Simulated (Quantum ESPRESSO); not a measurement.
Crystal: WO3.

```
CELL_PARAMETERS angstrom
5.30310 0.00000 0.00000
0.00000 5.30310 0.00000
0.00000 0.00000 3.93480
ATOMIC_POSITIONS crystal
W 0.00000 0.50000 0.06640
W 0.50000 0.00000 0.93360
O 0.00000 0.50000 0.50600
O 0.50000 0.00000 0.49400
O 0.25000 0.25000 0.00000
O 0.75000 0.25000 0.00000
O 0.75000 0.75000 0.00000
O 0.25000 0.75000 0.00000
```

Base run:

- Program: Quantum ESPRESSO 7.5
- Functional: PBE
- Potentials or basis: SSSP 1.3 efficiency PBE
- Cutoff: 748 eV
- Density cutoff: 5987 eV
- k mesh: 5 × 5 × 7
- Occupations: fermi-dirac, width 0.05 eV
- Spin: no spin polarisation

Its results: band gap on the k mesh 0.65 eV, indirect (least direct gap 0.66 eV); pressure 9.1 GPa; largest force 1.434 eV/Å.

Q: The run is repeated on the same cell with these changes: functional from PBE to PBEsol; potentials or basis from SSSP 1.3 efficiency PBE to GBRV 1.5 PBEsol; cutoff from 748 eV to 762 eV; density cutoff from 5987 eV to 6095 eV. What comes out?

A: Band gap on the k mesh 0.58 eV, indirect (least direct gap 0.59 eV); pressure 4.7 GPa; largest force 1.338 eV/Å.

Caveats: spin-orbit coupling is left out, which moves the levels of the heavy elements; the cell was measured hot, at 1200 K; forces of over 1 eV/Å show positions far from the minimum, so gaps and moduli don't describe the material at rest; an odd mesh through Γ misses points on the zone boundary, where band edges often lie (some runs).

Wall-clock times with 8 atoms in the input: PBE single point, 49 s; PBEsol band structure, 2.5 min. They ran on 2 MPI ranks of Intel Xeon 6975P-C (Granite Rapids). The times give a sense of scale, and aren't a controlled comparison. The hosts were shared, so the times are rough.
